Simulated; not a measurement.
MgRh: computed DOS

Space group Pm-3m (No. 221). a = 3.099 Å, b = 3.099 Å, c = 3.099 Å, α = 90.00°, β = 90.00°, γ = 90.00°
```
atom  site  symmetry       x       y       z
  Mg    1a      m-3m  0.0000  0.0000  0.0000
  Rh    1b      m-3m  0.5000  0.5000  0.5000
```

The runs use the primitive cell with vectors (3.099, 0.000, 0.000), (0.000, 3.099, 0.000), (0.000, 0.000, 3.099) Å, to which the k mesh refers.

The geometry is COD entry 1539836, unchecked; take it as a test cell.

Spin polarisation is left out, and whether a magnetic state lies lower isn't shown here.

Theory: DFT, LDA, all-electron LAPW, scalar-relativistic.

Sampling and basis: a Γ-centred 13×13×13 k mesh, Fermi–Dirac smearing of 0.05 eV, basis error target 0.25 meV/atom, no spin polarisation.

States per eV and cell, averaged over 0.4 eV, from -5.8 to 4.0 eV, with energies (bin centres) from the Fermi level; empty bins are left out. The partial columns, the largest 3 alone, are projections on Löwdin-orthogonalised atomic shells (those that the program's projection atoms carry: the occupied ones and, for some elements, an empty d or f shell; other empty shells have no column), summed over atoms of an element. Weights on diffuse s and p shells depend on that basis and aren't pure angular character.

```tsv
E (eV)	total	Rh 4d	Rh 5s	Mg 3s
-5.7	0.22	0.01	0.11	0.09
-5.3	0.28	0.01	0.14	0.11
-4.9	0.35	0.03	0.17	0.14
-4.5	0.45	0.07	0.21	0.16
-4.1	0.66	0.18	0.27	0.20
-3.7	1.61	0.90	0.26	0.42
-3.3	1.11	0.81	0.06	0.22
-2.9	1.44	1.09	0.16	0.16
-2.5	4.48	3.80	0.31	0.23
-2.1	2.55	2.33	0.07	0.03
-1.7	1.48	1.36	0.03	0.01
-1.3	3.53	3.32	0.07	0.03
-0.9	3.89	3.63	0.11	0.08
-0.5	3.54	3.17	0.13	0.13
-0.1	1.91	1.56	0.09	0.14
0.3	0.85	0.53	0.08	0.12
0.7	0.50	0.24	0.07	0.08
1.1	0.28	0.08	0.06	0.05
1.5	0.30	0.08	0.06	0.03
1.9	0.99	0.41	0.30	0.06
2.3	0.77	0.25	0.21	0.08
2.7	0.66	0.16	0.15	0.09
3.1	0.58	0.11	0.11	0.08
3.5	0.53	0.08	0.09	0.07
3.9	0.47	0.06	0.06	0.06
```

(1) Which of the resolved shells contributes most within 0.3 eV of the Fermi level?

(2) Where is the centre of the filled Rh 4d states between -14 eV and the top of the filled states?

## Answers

(1) Rh 4d, with 78 % of all states there; Mg 3s follows with 9 %.

(2) -1.64 eV from the Fermi level.

Run time: the run behind this (2 atoms in its input) took 30 s of wall time on one thread of Arm Neoverse V1, with a peak memory of 0.42 GiB. The command was `dft run input.yaml --threads 1 --pin off --max-ram 3072MiB --backend cpu --events-out ev --progress --plain --runs-dir out`. The host was shared, so the time is rough. The program was a development build.
